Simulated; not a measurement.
# CsAu: the effect of functional

The system is CsAu.

```
Au Cs
1.0
     4.17108    0.00000    0.00000
     0.00000    4.17108    0.00000
     0.00000    0.00000    4.17108
Au Cs
1 1
Cartesian
  0.0000 0.0000 0.0000
  2.0855 2.0855 2.0855
```

The cell isn't the ideal one: volume scaled by 0.94.

Alike in all runs:

| Item | Value |
| --- | --- |
| Program | unnamed code |
| Task | single point |
| Potentials or basis | all-electron LAPW, scalar-relativistic |
| Cutoff | 129 eV (chosen from the basis error) |
| Basis error allowed | 0.001 eV/atom |
| k mesh | 6 × 6 × 6 |
| Occupations | fermi-dirac, width 0.05 eV |
| Spin | no spin polarisation |

```csv
functional,gap on the mesh (eV),pressure (GPa)
LDA,?,?
PBEsol,0.80,-0.1
r2SCAN,1.22,1.2
```

Problem. What does the run with functional LDA give?

Solution. gap on the mesh 0.81 eV; pressure -1.5 GPa.

Caveats: spin-orbit coupling is left out, which moves the levels of the heavy elements.

A k mesh can miss the band edges.

Runs at the PBE level aren't shown here.

Wall times with 2 atoms in the input: PBEsol single point, 4 s; LDA single point, 4.6 s; r2SCAN single point, 5.8 s. They ran on one thread of Intel Xeon 6975P-C (Granite Rapids). The times give a sense of scale, and aren't a controlled comparison. The hosts were shared, and the program was a development build.
